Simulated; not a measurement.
The system is HgSe.

```
Hg Se
1.0
     0.00000    2.90461    2.90461
     2.90461    0.00000    2.90461
     2.90461    2.90461    0.00000
Hg Se
1 1
Direct
  0.00000 0.00000 0.00000
  0.50000 0.50000 0.50000
```

Measurements of this composition are mostly on another form, of space group No. 216.

```yaml
Program: an electronic-structure code
Task: relaxation of cell and atoms
Functional: RPBE
Potentials_or_basis: built-in PAW
Cutoff: "420 eV (not typed: the program's choice for these potentials)"
k_mesh: 8 × 8 × 8
Occupations: fermi-dirac, width 0.05 eV
Spin: no spin polarisation
```

At the start: volume 24.51 Å³/atom.

Question: How do energy, volume and symmetry change on relaxing?

Answer: It ends after 5 steps and the volume is 25.38 Å³/atom (+3.6 %); space group Fm-3m (No. 225, to 0.05 Å).

Step by step:
| step | energy change (eV) | largest force (eV/Å) | volume (Å³) |
| --- | --- | --- | --- |
| 1 | 0.0000 | 0.0000 | 49.01 |
| 2 | -0.0078 | 0.0000 | 51.49 |
| 3 | -0.0094 | 0.0000 | 50.82 |
| 4 | -0.0094 | 0.0000 | 50.76 |
| 5 | -0.0097 | 0.0000 | 50.76 |

Final structure:
```
Hg Se
1.0
     0.00000    2.93879    2.93879
     2.93879    0.00000    2.93879
     2.93879    2.93879    0.00000
Hg Se
1 1
Direct
  0.00000 0.00000 0.00000
  0.50000 0.50000 0.50000
```

Caveat: the plane-wave basis is chosen anew once the cell has moved, so the energies of steps on either side of that aren't comparable; the PAW data sets come from PBE, with cores solved anew for the run's functional, which leaves a small shift of forces and pressure.

Cost: the RPBE cell relaxation behind this (2 atoms in its input) took 5.4 s of wall time on 2 threads of Arm Neoverse V1, with a peak memory of 0.34 GiB. The command was `dft run input.yaml --threads 2 --pin off --max-ram 5632MiB --backend cpu --events-out ev --progress --plain --runs-dir out`. The host was shared, so the time is rough. The program was a development build.
